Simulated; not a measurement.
Relaxed bulk Sn2Ir, space group Fm-3m (No. 225):

```cif
data_structure
_symmetry_space_group_name_H-M 'Fm-3m'
_symmetry_Int_Tables_number 225
_cell_length_a 6.4361
_cell_length_b 6.4361
_cell_length_c 6.4361
_cell_angle_alpha 90.000
_cell_angle_beta 90.000
_cell_angle_gamma 90.000
_cell_volume 266.60
loop_
_atom_site_label
_atom_site_type_symbol
_atom_site_symmetry_multiplicity
_atom_site_Wyckoff_symbol
_atom_site_fract_x
_atom_site_fract_y
_atom_site_fract_z
_atom_site_occupancy
Sn1 Sn 8 c 0.25000 0.75000 0.75000 1
Ir1 Ir 4 a 0.00000 0.00000 0.00000 1
```

Miller indices refer to the conventional cell of Fm-3m (No. 225), a = 6.436 Å, b = 6.436 Å, c = 6.436 Å, α = 90.00°, β = 90.00°, γ = 90.00°.

Consider the (111) slab of 9 planes, 9.3 Å thick with 15 Å of vacuum as cut; outer planes Sn (top) and Sn (bottom), all atoms relaxed.

Theory: DFT PBE, scalar-relativistic, plane waves, PAW. Settings: cutoff 420 eV, Γ-centred mesh 9×9×1 on the computed 9-atom cell, Gaussian smearing of 0.10 eV; no spin polarisation. The cell repeats along c with a dipole correction in the vacuum.

Q: Give the surface energy (mean of both faces).

A: 0.72 J/m².

Q: Estimate the work function.

A: 4.36 eV.

Q: The top two planes lie 0.929 Å apart in the bulk. How does relaxation change this?

A: The spacing becomes 0.960 Å (+3.3 %).

Slabs this thin can still miss converged surface energies by a few hundredths of a J/m² and work functions by about a tenth of an eV. Other terminations of this plane can be more stable.

Spin-orbit coupling is left out, which matters for the bands of heavy elements.

γ = (E_slab − N·E_bulk)/2A = 1.601 eV / (2 × 17.94 Å²) = 44.6 meV/Å² = 0.72 J/m², with N = 9 atoms. The cut crosses 2 bonds a cell (neighbours within 10 % of the shortest distances), so each costs 0.80 eV on this count. The top two spacings change in opposite senses (+3.3 and -5.6 %).

The modest surface energy fits a cut between adjacent Sn planes of the fluorite structure, which leaves complete, non-polar Sn–Ir–Sn trilayers. Each outer Sn keeps three of its four Ir neighbours, and the Ir beneath loses only one of eight. The 0.80 eV per bond is an effective cost rather than an Ir–Sn bond energy, since it also absorbs the severed, longer Sn–Sn contacts and the gain from relaxation.

The opposite changes in spacing show the outer trilayer becoming asymmetric: Ir shifts away from the surface Sn and towards the Sn plane below. Because the contraction outweighs the expansion, the trilayer as a whole becomes thinner. This suggests that Ir, having lost the Sn neighbour directly above it, strengthens its remaining bonds on the inner side. The work function lies near that of elemental tin and well below that of iridium, as expected for a Sn-terminated face. With only one orientation computed, nothing follows about the equilibrium crystal shape.

Wall times, where recorded: PBE single point (2 runs, 3 to 9 atoms), 0.92 to 15 s each; PBE cell relaxation (3 atoms), 8.2 s; PBE relaxation (9 atoms), 48 s. They ran on 4 threads of Arm Neoverse V2. Launch command: `dft run input.yaml --threads 4 --pin off --max-ram 10240MiB --backend cpu --events-out ev --progress --plain --runs-dir out`. This isn't a like-for-like benchmark. The hosts were shared with other jobs. The program was a development build.
